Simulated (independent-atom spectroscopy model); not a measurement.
Neutron scattering length density of K₂PAuS₄

Material: K₂PAuS₄, density 3.505 g/cm³ (from a cell in the Crystallography Open Database). Calculated from tabulated bound coherent scattering lengths (real part) and cross sections, with absorption scaled as 1/v; nuclear scattering only.

Input settings:

```yaml
task: "neutron"
elements: ["K", "P", "Au", "S"]
counts: [2, 1, 1, 4]
density: 3.505   # g/cm^3
wavelength: 0.5   # A
hydrogen: "none present"
```

Wavelength 0.5 Å.

- Scattering length density: 1.54 × 10⁻⁶ Å⁻²
- Critical q: 0.00880 Å⁻¹
- Absorption coefficient: 0.142 cm⁻¹
- Incoherent coefficient: 0.00487 cm⁻¹
- N × coherent cross section (no crystal structure): 0.0878 cm⁻¹
- 1/e length, absorption and incoherent: 68.1 mm
- X-ray scattering length density at Cu Kα (rₑNΣf₁, Henke): 26.6 × 10⁻⁶ Å⁻²
